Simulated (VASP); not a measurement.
**Sn: equation of state with PBE**

Sn:

```
Sn
1.0
     0.00000    3.23334    3.23334
     3.23334    0.00000    3.23334
     3.23334    3.23334    0.00000
Sn
2
Direct
  0.75000 0.75000 0.75000
  0.50000 0.50000 0.50000
```

This isn't the form of Sn at room conditions, which is tetragonal (white tin).

```yaml
Program: VASP 6.6.1
Task: equation of state
Functional: PBE
Potentials_or_basis: VASP PAW PBE potentials, release 64 (Sn_d)
Cutoff: 520 eV
k_mesh: 7 × 7 × 7
Occupations: fermi-dirac, width 0.05 eV
Spin: no spin polarisation
```

* Equilibrium volume: 36.86 Å³/atom (rough: see the caveat)
* Bulk modulus: 35 GPa (rough)

Energy against volume, from the lowest point:
| volume (Å³/atom) | energy (meV/atom) |
| --- | --- |
| 31.775 | 101.00 |
| 32.451 | 71.91 |
| 33.127 | 48.44 |
| 33.803 | 30.01 |
| 34.479 | 16.11 |
| 35.155 | 6.25 |
| 35.831 | 0.00 |

All runs of the series together: 120 s on 1 thread of Intel(R) Xeon(R) Platinum 8559C (Emerald Rapids) (shared host).

Caveat: the minimum lies near or beyond the end of the volumes run.
